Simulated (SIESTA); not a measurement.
NbAgO3:

```xyz
5
Lattice="4.0240 0.0000 0.0000 0.0000 4.0240 0.0000 0.0000 0.0000 4.0240" Properties=species:S:1:pos:R:3 pbc="T T T"
Ag    2.0120    2.0120    2.0120
Nb    0.0000    0.0000    0.0000
O     0.0000    0.0000    2.0120
O     0.0000    2.0120    0.0000
O     2.0120    0.0000    0.0000
```

The cell comes from a database or a generator and needn't be the stable form of this composition.

Base run:

| Quantity | Value |
| --- | --- |
| Program | SIESTA 5.4.2 |
| Functional | BLYP |
| Potentials or basis | PseudoDojo 0.4 standard (PBE files) |
| Basis | DZP (energy shift 0.003 Ry; two zetas on semicore shells) |
| Grid cutoff | 800 Ry |
| Energy shift | 0.003 Ry |
| k mesh | 7 × 7 × 7 |
| Occupations | fermi-dirac, width 0.05 eV |
| Spin | no spin polarisation |

Its results: band gap on the k mesh 1.29 eV, indirect (least direct gap 1.47 eV); pressure 5.4 GPa.

Problem. The run is repeated on the same cell with these changes: functional from BLYP to vdW-DF-cx. What comes out?

Solution. Band gap on the k mesh 1.22 eV, indirect (least direct gap 1.37 eV); pressure -5.0 GPa.

Caveats: short orbitals over semicore shells can move pressures by several GPa; the potentials were made for another functional, which shifts forces and pressure; the basis of atomic orbitals isn't converged, which shifts pressures, moduli and gaps.

A k mesh can miss the band edges.

Wall times with 5 atoms in the input: BLYP band structure, 5.3 min; vdW-DF-cx band structure, 7.7 min. They ran on one thread of Intel Xeon at 2.5 GHz (Skylake/Cascade Lake). Launch command of the longer: `siesta < NbAgO3.fdf > NbAgO3.out 2>&1`. This isn't a like-for-like benchmark. The hosts were shared with other jobs.
